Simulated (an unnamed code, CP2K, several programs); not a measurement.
Energy against volume for a 7-atom cell of Ta₂O₅ started from a crystallographic database, at fixed shape and fractional coordinates, computed by several methods (PBE and r2SCAN, where shown, with plane waves in the unnamed code); the cell shown is that of r2SCAN. With free coordinates or axes held, a curve is too stiff, and on another method's shape its minimum isn't the method's own volume. It is orthorhombic, Pmmm (No. 47); conventional cell a = 3.666 Å, b = 3.857 Å, c = 6.457 Å, 13.04 Å³ an atom. Ta is surrounded by 6 O at 1.93–2.17 Å; Ta is surrounded by 6 O at 1.83–2.07 Å; O is surrounded by 3 Ta at 2.07–2.17 Å; O is surrounded by 2 Ta at 1.93 Å; O is surrounded by 2 Ta at 1.83 Å. The values are computed, spin-unpolarised, and not measurements. Energies count from each curve's lowest point; fits are third-order Birch-Murnaghan.

```xyz
7
Lattice="3.6656 0.0000 0.0000 0.0000 3.8574 0.0000 0.0000 0.0000 6.4566" Properties=species:S:1:pos:R:3 pbc="T T T"
Ta    1.8328    0.0000    3.2283
Ta    0.0000    0.0000    0.0000
O     0.0000    0.0000    2.0683
O     0.0000    0.0000    4.3883
O     1.8328    1.9287    3.2283
O     1.8328    0.0000    0.0000
O     0.0000    1.9287    0.0000
```

r2SCAN, on the shape of its own relaxed cell:
```tsv
V (Å³/atom)	E (meV/atom)
12.259	40.98
12.651	9.71
13.042	0.00
13.433	8.66
13.824	33.00
```
V₀ = 13.04 Å³ an atom and B₀ = 250 GPa.

**Question.** PBE, on the shape of its own relaxed cell, gives

| V (Å³/atom) | E (meV/atom) |
| --- | --- |
| 12.566 | 38.23 |
| 12.967 | 9.03 |
| 13.368 | 0.00 |
| 13.769 | 8.09 |
| 14.171 | 30.71 |

What equilibrium volume and bulk modulus follow?

**Answer.** V₀ = 13.37 Å³ an atom and B₀ = 227 GPa.

**Question.** PBE/DZVP (CP2K), on the shape of the cell shown, gives

| V (Å³/atom) | E (meV/atom) |
| --- | --- |
| 11.477 | 178.57 |
| 12.259 | 42.04 |
| 13.042 | 0.00 |
| 13.824 | 27.14 |
| 14.607 | 105.01 |

What equilibrium volume and bulk modulus follow?

**Answer.** V₀ = 13.09 Å³ an atom and B₀ = 231 GPa.

light PBE (260 eV, its own mesh), on the shape of the cell shown:
```csv
V (Å³/atom),E (meV/atom)
11.998,109.18
12.520,33.67
13.042,1.20
13.563,0.00
14.085,17.83
14.607,76.66
```
The points scatter about a smooth fit, as a low cutoff and a light mesh can make them, so no fit is quoted.

PBE/SZV (CP2K), on the shape of the cell shown:

| V (Å³/atom) | E (meV/atom) |
| --- | --- |
| 11.477 | 275.80 |
| 12.259 | 89.46 |
| 13.042 | 6.95 |
| 13.824 | 0.00 |
| 14.607 | 48.20 |

This method gives a far smaller gap than DFT in a full basis, or none.
V₀ = 13.51 Å³ an atom and B₀ = 219 GPa.

Spin-orbit coupling is left out, which matters wherever the heavy atoms make up the band edges.

Wall times with 7 atoms in the input, where recorded: PBE single point in the unnamed code (11 runs), 0.95 to 5 s each; r2SCAN single point in the unnamed code (5 runs), 11 to 13 s each. They ran on 2 threads of Arm Neoverse V2. Each time covers all that its run computed. The hosts were shared, so the times are rough. The unnamed code was a development build.
